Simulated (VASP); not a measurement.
# CsH (Pm-3m) in VASP: a series of runs, part 2 of 2

VASP 6.6.1. The steps go on from the part before.

## 3. Single point, PBE (Na replaced by Cs, lengths x 1.238, strained and moved within the space group)

INCAR reads:

```
SYSTEM = CsH
PREC = Accurate ; ENCUT = 520
EDIFF = 1E-6 ; ISMEAR = 0
SIGMA = 0.02 ; LREAL = .FALSE.
LASPH = .TRUE. ; NELM = 100
ALGO = Normal ; ISIF = 2
LWAVE = .FALSE. ; LCHARG = .FALSE.
GGA = PE ; NBANDS = 12
```

KPOINTS reads:

```
Automatic mesh
0
G
  6 6 6
  0 0 0
```

POSCAR reads:

```
CsH
1.0
    3.7495697257      0.0000000000      0.0000000000
    0.0000000000      3.7495697257      0.0000000000
    0.0000000000      0.0000000000      3.7495697257
Cs H
1 1
Direct
    0.0000000000      0.0000000000      0.0000000000
    0.5000000000      0.5000000000      0.5000000000
```

Potentials or basis: VASP PAW PBE potentials, release 64 (Cs_sv, H).

Launch:

```console
cat potpaw_PBE.64/Cs_sv/POTCAR potpaw_PBE.64/H/POTCAR > POTCAR
mpirun -np 1 vasp_std > vasp.out
```

OUTCAR:

```text
SYSTEM = CsH
   PREC = Accurate
   ENCUT = 520
   EDIFF = 1E-6
   ISMEAR = 0
   LREAL = .FALSE.
   LASPH = .TRUE.
   NELM = 100
   ISIF = 2
   GGA = PE

 ion  position               nearest neighbor table
   1  0.000  0.000  0.000-
   2  0.500  0.500  0.500-

  LATTYP: Found a simple cubic cell.
 ALAT       =     3.7495697257

  Lattice vectors:

 A1 = (   3.7495697257,   0.0000000000,   0.0000000000)
 A2 = (   0.0000000000,   3.7495697257,   0.0000000000)
 A3 = (   0.0000000000,   0.0000000000,   3.7495697257)

Analysis of symmetry for initial positions (statically):
=====================================================================
 Subroutine PRICEL returns:
 Original cell was already a primitive cell.

 Routine SETGRP: Setting up the symmetry group for a
 simple cubic supercell.

 Subroutine GETGRP returns: Found 48 space group operations
 (whereof 48 operations were pure point group operations)
 out of a pool of 48 trial point group operations.

The static configuration has the point symmetry O_h .

Analysis of symmetry for dynamics (positions and initial velocities):
=====================================================================
 Subroutine PRICEL returns:
 Original cell was already a primitive cell.

 Routine SETGRP: Setting up the symmetry group for a
 simple cubic supercell.

 Subroutine GETGRP returns: Found 48 space group operations
 (whereof 48 operations were pure point group operations)
 out of a pool of 48 trial point group operations.

The dynamic configuration has the point symmetry O_h .

 Subroutine INISYM returns: Found 48 space group operations
 (whereof 48 operations are pure point group operations),
 and found     1 'primitive' translations

----------------------------------------------------------------------------------------

                                     Primitive cell

  volume of cell :      52.7162

  direct lattice vectors                    reciprocal lattice vectors
     3.749569726  0.000000000  0.000000000     0.266697267  0.000000000  0.000000000
     0.000000000  3.749569726  0.000000000     0.000000000  0.266697267  0.000000000
     0.000000000  0.000000000  3.749569726     0.000000000  0.000000000  0.266697267

  length of vectors
     3.749569726  3.749569726  3.749569726     0.266697267  0.266697267  0.266697267

  position of ions in fractional coordinates (direct lattice)
     0.000000000  0.000000000  0.000000000
     0.500000000  0.500000000  0.500000000

  ion indices of the primitive-cell ions
   primitive index   ion index
                 1           1
                 2           2

----------------------------------------------------------------------------------------

 KPOINTS: Automatic mesh

Automatic generation of k-mesh.
 Grid dimensions read from file:
 generate k-points for:    6    6    6

 Generating k-lattice:

  Cartesian coordinates                     Fractional coordinates (reciprocal lattice)
     0.044449545  0.000000000  0.000000000     0.166666667  0.000000000  0.000000000
     0.000000000  0.044449545  0.000000000     0.000000000  0.166666667  0.000000000
     0.000000000  0.000000000  0.044449545     0.000000000  0.000000000  0.166666667

  Length of vectors
     0.044449545  0.044449545  0.044449545

  Shift w.r.t. Gamma in fractional coordinates (k-lattice)
     0.000000000  0.000000000  0.000000000

 Subroutine IBZKPT returns following result:
 ===========================================

 Found     20 irreducible k-points:

 Following reciprocal coordinates:
            Coordinates               Weight
  0.000000  0.000000  0.000000      1.000000
  0.166667  0.000000  0.000000      6.000000
  0.333333  0.000000  0.000000      6.000000
  0.500000  0.000000  0.000000      3.000000
  0.166667  0.166667  0.000000     12.000000
  0.333333  0.166667  0.000000     24.000000
[... 12 lines left out ...]
  0.500000  0.500000  0.333333      6.000000
  0.500000  0.500000  0.500000      1.000000
   k-points           NKPTS =     20   k-points in BZ     NKDIM =     20   number of bands    NBANDS=     12
   number of dos      NEDOS =    301   number of ions     NIONS =      2
   total plane-waves  NPLWV =  21952
   dimension x,y,z NGX =    28 NGY =   28 NGZ =   28
   dimension x,y,z NGXF=    56 NGYF=   56 NGZF=   56
   ions per type =               1   1
   NGX,Y,Z   is equivalent  to a cutoff of  12.41, 12.41, 12.41 a.u.
   NGXF,Y,Z  is equivalent  to a cutoff of  24.83, 24.83, 24.83 a.u.
 SYSTEM =  CsH
   PREC   = accura    normal or accurate (medium, high low for compatibility)
   ISTART =      0    job   : 0-new  1-cont  2-samecut
   ICHARG =      2    charge: 1-file 2-atom 10-const
   ISPIN  =      1    spin polarized calculation?
   LNONCOLLINEAR =      F non collinear calculations
   LSORBIT =      F    spin-orbit coupling
   LASPH  =      T    aspherical Exc in radial PAW
   ENCUT  =  520.0 eV  38.22 Ry    6.18 a.u.   6.97  6.97  6.97*2*pi/ulx,y,z
   NELM   =    100;   NELMIN=  2; NELMDL= -5     # of ELM steps
   EDIFF  = 0.1E-05   stopping-criterion for ELM
   LREAL  =      F    real-space projection
   EDIFFG = 0.1E-04   stopping-criterion for IOM
   NSW    =      0    number of steps for IOM
   IBRION =     -1    ionic relax: 0-MD 1-quasi-New 2-CG
   NFREE  =      0    steps in history (QN), initial steepest desc. (CG)
   ISIF   =      2    stress and relaxation
   ISYM   =      2    0-nonsym 1-usesym 2-fastsym
   POTIM  = 0.5000    time-step for ionic-motion
   TEBEG  =    0.0;   TEEND  =   0.0 temperature during run
   PSTRESS=    0.0 pullay stress
   NELECT =      10.0000    total number of electrons
   NUPDOWN=      -1.0000    fix difference up-down
   EMIN   =  10.00;   EMAX   =-10.00  energy-range for DOS
   EFERMI =   0.00;   METHOD = LEGACY
   ISMEAR =     0;   SIGMA  =   0.02  broadening in eV -4-tet -1-fermi 0-gaus
   EFERMI_NEDOS =   21; number of points for ismear=-14 and -15
   IALGO  =     38    algorithm
   IMIX   =      4    mixing-type and parameters
     AMIX     =   0.40;   BMIX     =  1.00
     AMIX_MAG =   1.60;   BMIX_MAG =  1.00
  volume/ion in A,a.u.               =      26.36       177.87
  Fermi-wavevector in a.u.,A,eV,Ry     =   0.940647  1.777565 12.038666  0.884817
  Thomas-Fermi vector in A             =   2.068080
   LORBIT       =      0    0 simple, 1 ext, 2 COOP (PROOUT), +10 PAW based schemes
   GGA     = PE    functional components
   LHFCALC =     F    Hartree Fock is set to
   AEXX    =    0.0000 exact exchange contribution
   IVDW    =     0    specifies the selected vdW correction
   LEPSILON=     F    determine dielectric tensor
   LRPA    =     F    only Hartree local field effects (RPA)
 non-spin polarized calculation
 Gauss-broadening in eV      SIGMA  =   0.02
  energy-cutoff  :      520.00
  volume of cell :       52.72
 maximum number of plane-waves:      1452
 NGX is ok and might be reduce to    28
   NGX = 13   NGY = 13   NGZ = 13

 number of electron      10.0000001 magnetization

 Free energy of the ion-electron system (eV)
  ---------------------------------------------------
  ext. energy  EPLUGINS =         0.00000000
  ---------------------------------------------------
  free energy    TOTEN  =        -4.42958709 eV

  energy without entropy =       -4.42958709  energy(sigma->0) =       -4.42958709

 E-fermi :   1.1047     XC(G=0):  -8.1648

 val. band max:        0.9047219014   @ k =   0.5000   0.5000   0.5000
 cond. band min:       3.5972740911   @ k =   0.5000   0.5000   0.5000
 fundamental gap:      2.6925521897
 Fermi energy:         1.1047374000

 k-point     1 :       0.0000    0.0000    0.0000
  band No.  band energies     occupation
      1     -20.8937      2.00000
      2      -6.8633      2.00000
      3      -6.8633      2.00000
      4      -6.8633      2.00000
      5      -1.1074      2.00000
      6       4.2571      0.00000
      7       4.2571      0.00000
      8       8.4968      0.00000
      9      10.6458      0.00000
     10      10.6458      0.00000
     11      10.6458      0.00000
     12      11.6656      0.00000
[... 271 lines left out ...]
 k-point    20 :       0.5000    0.5000    0.5000
  band No.  band energies     occupation
      1     -20.3599      2.00000
      2      -7.9557      2.00000
      3      -7.9557      2.00000
      4      -7.9557      2.00000
      5       0.9047      2.00000
      6       3.5973      0.00000
      7       3.5973      0.00000
      8       3.5973      0.00000
      9      13.1171      0.00000
     10      13.1171      0.00000
     11      13.2133      0.00000
     12      13.2133      0.00000

------------------------ aborting loop because EDIFF is reached ----------------------------------------

  FORCE on cell =-STRESS in cart. coord.  units (eV):
  Direction    XX          YY          ZZ          XY          YZ          ZX
  --------------------------------------------------------------------------------------
  -------------------------------------------------------------------------------------
  Total        0.4090027      0.4090027      0.4090027      0.0000000      0.0000000     -0.0000000
  in kB       12.4306096     12.4306096     12.4306096      0.0000000      0.0000000     -0.0000000
  external PRESSURE =      12.4306096 kB  Pullay stress =       0.0000000 kB

 VOLUME and BASIS-vectors are now :
 -----------------------------------------------------------------------------
  energy-cutoff  :      520.00
  volume of cell :       52.72
      direct lattice vectors                 reciprocal lattice vectors
     3.749569726  0.000000000  0.000000000     0.266697267  0.000000000  0.000000000
     0.000000000  3.749569726  0.000000000     0.000000000  0.266697267  0.000000000
     0.000000000  0.000000000  3.749569726     0.000000000  0.000000000  0.266697267

 POSITION                                       TOTAL-FORCE (eV/Angst)
 -----------------------------------------------------------------------------------
      0.00000      0.00000      0.00000         0.000000      0.000000      0.000000
      1.87478      1.87478      1.87478         0.000000      0.000000      0.000000
 -----------------------------------------------------------------------------------
    total drift:                                0.000000      0.000000      0.000000

  FREE ENERGIE OF THE ION-ELECTRON SYSTEM (eV)
  ---------------------------------------------------
  free  energy   TOTEN  =        -4.4295870914 eV

  energy  without entropy=       -4.4295870914  energy(sigma->0) =       -4.42958709
```

stdout:

```text
POSCAR found type information on POSCAR CsH
 POSCAR found :  2 types and       2 ions
 scaLAPACK will be used
 LDA part: xc-table for (Slater+PW92), standard interpolation
 POSCAR, INCAR and KPOINTS ok, starting setup
 FFT: planning ... GRIDC
 FFT: planning ... GRID_SOFT
 FFT: planning ... GRID
 WAVECAR not read
 entering main loop
```

Run time: 6.5 s. Hardware: 1 thread of AMD EPYC 9R45 (Zen 5), shared host; peak memory 0.12 GiB.

What came out:

| Property | Result |
| --- | --- |
| Free energy | -4.4296 eV |
| Pressure | 1.2 GPa |
| Band gap on the k mesh | 2.69 eV, direct |

Caveat: spin-orbit coupling is left out, which moves the levels of the heavy elements. A k mesh can miss the band edges.
